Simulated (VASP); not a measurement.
Runs of VASP 6.6.1 on SrGe2Pd2. The structure is tetragonal, space group I4/mmm (No. 139). Conventional cell: a = 4.402 Å, b = 4.402 Å, c = 10.282 Å, α = 90.00°, β = 90.00°, γ = 90.00°. Around Pd (site symmetry -4m2) lie 4 Ge at 2.52 Å. Around Sr (site symmetry 4/mmm) lie 8 Pd at 3.38 Å and 10 Ge at 3.39 to 3.81 Å. Around Ge (site symmetry 4mm) lie 4 Pd at 2.52 Å and 1 Ge at 2.67 Å. The cell is a database's computed one.

| task | level | potentials or basis | spin | cell | k mesh | cutoff (eV) | smearing | mesh quality | gap on the mesh (eV) | pressure (GPa) | largest force (eV/Å) |
| --- | --- | --- | --- | --- | --- | --- | --- | --- | --- | --- | --- |
| band structure | LDA | VASP PAW LDA potentials, release 64 (Pd, Sr_sv, Ge_d) | off | as given | 9 × 9 × 9 | 520 | fermi-dirac 0.05 eV | not flagged | - | (a) | 0.24 |
| band structure | PBE | VASP PAW PBE potentials, release 64 (Pd, Sr_sv, Ge_d) | SOC, no magnetisation | as given | 5 × 5 × 5 | 520 | fermi-dirac 0.05 eV | coarse | - | 2.4 | 0.24 |
| relaxation of cell and atoms | PBE | VASP PAW PBE potentials, release 64 (Pd, Sr_sv, Ge_d) | off | relaxed | 9 × 9 × 9 | 600 | fermi-dirac 0.05 eV | not flagged | none | 0.0 | 0.01 |
| single point | PBE | VASP PAW PBE potentials, release 64 (Pd, Sr_sv, Ge_d) | off | as given | 9 × 9 × 9 | 520 | gaussian 0.011 eV | not flagged | none | 2.5 | 0.12 |

Fill in the values left out.

(a) -4.9.

Caveats: some runs use coarse meshes.

A k mesh can miss the band edges, and rows without SOC leave out spin-orbit coupling on Ge, Pd, Sr.

A gap of «none» marks a metal or a gap under the smearing width.

Wall times with 5 atoms in the input: PBE single point, 3.5 min; LDA band structure, 7 min; PBE cell relaxation, 14 min; PBE band structure with spin-orbit coupling, 34 min. They ran on one MPI rank of Intel Xeon 6975P-C (Granite Rapids). Launch command of the longest: `mpirun -np 1 vasp_ncl > vasp.out`. The times give a sense of scale, and aren't a controlled comparison. The hosts were shared, so the times are rough.
